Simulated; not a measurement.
What does this script print? It uses an electronic-structure code through its Python package.

`hfzrfe4.py`:
```python
# -*- coding: utf-8 -*-
"""Write the input file for HfZrFe4 without running it."""

import dft as az

FUNCTIONAL = "pbesol"
CUTOFF = 550
OCCUPATIONS = "Fermi-Dirac"


def main():
    crystal = (
        az.Lattice.from_parameters(4.989416, 4.989416, 4.989416, alpha=60.0, beta=60.0, gamma=60.0)
        .atom("Zr", [0.25, 0.25, 0.25])
        .atom("Hf", [0.0, 0.0, 0.0])
        .atom("Fe", [0.62517806, 0.62517806, 0.12446583])
        .atom("Fe", [0.62517806, 0.62517806, 0.62517806])
        .atom("Fe", [0.12446583, 0.62517806, 0.62517806])
        .atom("Fe", [0.62517806, 0.12446583, 0.62517806])
        .moments(Fe=2.4)
    )

    base = (
        crystal.calculation()
        .functional(FUNCTIONAL)
        .basis(CUTOFF)
        .kpoints(5, center="gamma")
        .occupations(OCCUPATIONS)
        .spin("collinear")
        .optics(broadening_width=0.1)
    )
    text = base.to_yaml()
    print(text)
    print("sections:", sorted(base.input().to_dict()))


if __name__ == "__main__":
    main()
```

```console
$ python hfzrfe4.py
crystal:
  lattice:
    a: 4.989416
    b: 4.989416
    c: 4.989416
    alpha: 60.0
    beta: 60.0
    gamma: 60.0
  atoms:
    - { symbol: Zr, position: [0.25, 0.25, 0.25] }
    - { symbol: Hf, position: [0.0, 0.0, 0.0] }
    - { symbol: Fe, position: [0.62517806, 0.62517806, 0.12446583] }
    - { symbol: Fe, position: [0.62517806, 0.62517806, 0.62517806] }
    - { symbol: Fe, position: [0.12446583, 0.62517806, 0.62517806] }
    - { symbol: Fe, position: [0.62517806, 0.12446583, 0.62517806] }
basis:
  ecutwfc: 550.0
kpoints:
  mp_grid:
    grid: [5, 5, 5]
    shift: [0.0, 0.0, 0.0]
hamiltonian:
  xc: pbesol
magnetization:
  spin_polarized: true
  per_species:
    Fe: 2.4
scf:
  occupations:
    method: fermi_dirac
output:
  optics:
    sigma: 0.1

sections: ['basis', 'crystal', 'hamiltonian', 'kpoints', 'magnetization', 'output', 'scf']
```

The input is only written out: it wasn't run, and its settings aren't tested. The structure comes from a database and needn't be a stable phase.

(A comment or docstring line of the script was reworded after the run, the code is as it ran.)

Timing: the run behind this (6 atoms in its input) needed 0.4 s (wall time) on one thread of Arm Neoverse V1. The host was shared, so the time is rough. The program was a development build.
